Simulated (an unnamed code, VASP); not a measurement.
Given: the input of a run of VASP 6.6.1 on BiSe.

The input INCAR:

```
SYSTEM = BiSe
PREC = Accurate
ENCUT = 520
EDIFF = 1E-7
ISMEAR = -1
SIGMA = 0.05
LREAL = .False.
LASPH = .True.
NELM = 100
ALGO = Normal
ISIF = 2
LWAVE = .False.
LCHARG = .False.
GGA = PE
NBANDS = 18
```

File KPOINTS:

```
regular mesh
0
Gamma
  8 8 8
  0 0 0
```

File POSCAR:

```
BiSe
1.0
    0.0000000000      2.9545220650      2.9545220650
    2.9545220650      0.0000000000      2.9545220650
    2.9545220650      2.9545220650      0.0000000000
Bi Se
1 1
Direct
    0.0000000000      0.0000000000      0.0000000000
    0.5000000000      0.5000000000      0.5000000000
```

Potentials or basis: VASP PAW PBE potentials, release 64 (Bi_d, Se).

Run with:

```console
$ cat potpaw_PBE.64/Bi_d/POTCAR potpaw_PBE.64/Se/POTCAR > POTCAR
$ mpirun -np 1 vasp_std > vasp.out
```

Task: Set up the same calculation for the unnamed code. Potentials there: unnamed-code PAW.

Result: As run (the cutoff follows the program's own potentials):

input.yaml

```yaml
crystal:
  lattice:
    - [0.0, 2.954522065, 2.954522065]
    - [2.954522065, 0.0, 2.954522065]
    - [2.954522065, 2.954522065, 0.0]
  atoms:
    - { symbol: Bi, position: [0.0, 0.0, 0.0] }
    - { symbol: Se, position: [0.5, 0.5, 0.5] }
hamiltonian:
  xc: pbe
  pseudopotentials: { kind: paw }
kpoints:
  mp_grid: { grid: [8, 8, 8] }
scf:
  occupations: { method: fermi_dirac, width: 0.05 }
output:
  forces: true
  stress: true
  eigenvalues: true
```

Potentials or basis: unnamed-code PAW.

Command:

```console
$ dft run input.yaml --threads 1 --pin off --max-ram 3584MiB --backend cpu --events-out ev --progress --plain --runs-dir out
```

Both were run:

|  | VASP | unnamed code | unnamed code less VASP |
| --- | --- | --- | --- |
| gap on the k mesh at the Fermi level (eV) | none | none | - |
| pressure (GPa) | 9.4 | 9.4 | 0.00 |

A gap of «none» marks a metal or a gap that the smearing closes. The functional is the same, so the differences come from potentials, cutoffs and numerics. The two sets of potentials don't hold the same shells in valence.

Caveats: spin-orbit coupling is left out, which moves the levels of the heavy elements.

Cost of the runs:

- unnamed code: 1.9 s of wall time on 1 thread of an Intel Xeon at 2.3 GHz, started by `dft run input.yaml --threads 1 --pin off --max-ram 3584MiB --backend cpu --events-out ev --progress --plain --runs-dir out`.

Each run was timed once on a shared host, so it is rough. A run may also have computed things that aren't shown. The unnamed code was a development build.
